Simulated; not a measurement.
**Relaxation: NbSb2**

Launch command:

```bash
dft run input.yaml --threads 2 --pin off --max-ram 4096MiB --backend cpu --events-out ev --progress --plain --runs-dir out
```

The input file (plane waves):

```yaml
crystal:
  lattice:
    - [5.15569664, 1.8287894, 0.0]
    - [5.15569664, -1.8287894, 0.0]
    - [4.20483089, 0.0, -7.26247774]
  atoms:
    - { symbol: Sb, position: [0.142, 0.142, 0.973] }
    - { symbol: Sb, position: [0.858, 0.858, 0.027] }
    - { symbol: Nb, position: [0.843, 0.843, 0.696] }
    - { symbol: Nb, position: [0.157, 0.157, 0.304] }
    - { symbol: Sb, position: [0.596, 0.596, 0.607] }
    - { symbol: Sb, position: [0.404, 0.404, 0.393] }
  symmetry: { detect: false, time_reversal: true }
kpoints:
  mp_grid: { grid: [5, 5, 3], shift: [0, 0, 0] }
magnetization:
  spin_polarized: true
scf:
  occupations: { method: methfessel_paxton, width: 0.0142 }
  lower_state_search: "off"
hamiltonian:
  pseudopotentials: { kind: paw }
  xc: pbe
  hubbard:
    projectors: all-electron-ortho-atomic
    sites: [{ species: Nb, l: d, u_eff: 3.48 }]
basis:
  ecutwfc: 420
  fft_grid_basis: typed
relax:
  max_steps: 80
  cell: { p_target: 0.0 }
  f_tol: 0.03
output:
  forces: true
  stress: true
  eigenvalues: true
  bader: true
  populations: true
  elf: true
  write_potential: true
  volumetric_format: npy
  dos:
    e_range: [-12, 8]
    de: 0.05
    projected: { site_lists: { Nb: [Nb], Sb: [Sb] } }
checkpoint:
  read: saved_state
```

Origin of the cell: a database entry, scaled a little.

The saved state is a converged single point of the same cell.

The program first moved the atoms by about 0.01 Å at random, to leave a saddle point that the symmetry would hold.

Steps («new basis» is an SCF on plane waves selected anew at the same cell):

```
step  ΔF (meV/atom)  max force component (eV/Å)  P (GPa)  volume (Å³)  SCF iterations   step was
   1            0.0                       0.542     2.27       136.95              12   accepted
   2           14.0                       0.789    -1.64       143.24              22   rejected
   3          -16.0                       0.114     0.31       139.58              17   accepted
   4          -17.4                       0.056    -0.11       139.62               7   accepted
   5          -17.5                       0.029    -0.03       139.58              12   accepted
   6          -17.5                       0.005     0.00       139.57              14   accepted
   7          -17.6                       0.005     0.00       139.57               5  new basis
```

Before:

Space group C2/m (No. 12); the run's cell has a = 5.470 Å, b = 5.470 Å, c = 8.392 Å, α = 61.82°, β = 61.82°, γ = 39.06°. Shortest distances: Sb–Sb 2.73 Å, Nb–Sb 2.86 Å, Nb–Nb 3.26 Å.

The relaxed structure.

Space group C2/m (No. 12); the run's cell has a = 5.497 Å, b = 5.497 Å, c = 8.430 Å, α = 61.67°, β = 61.67°, γ = 39.38°. Shortest distances: Sb–Sb 2.84 Å, Nb–Sb 2.87 Å, Nb–Nb 3.14 Å.

```xyz
6
Lattice="5.1755 1.8518 -0.0100 5.1755 -1.8518 -0.0100 4.2351 0.0001 -7.2894" Properties=species:S:1:pos:R:3 pbc="T T T"
Sb    5.6321    0.0047   -7.0259
Sb    8.9555    0.0047   -0.2773
Nb   11.7065    0.0047   -5.0365
Nb    2.8811    0.0047   -2.2666
Sb    8.7481    0.0047   -4.4713
Sb    5.8395    0.0047   -2.8319
```

```
Free energy lowered by  : 17.6 meV/atom
Volume change           : 1.91 %
Final pressure          : 0.00 GPa
Relaxation steps listed : 7
```

Caveats: no spin-orbit coupling, though heavy elements are present; the displaced walk ended near the symmetry of the start; the program displaced the start to leave a saddle point.

It ran for 10 min on 2 threads of Arm Neoverse V1, on a shared host, peak memory 0.8 GiB, from a saved density.
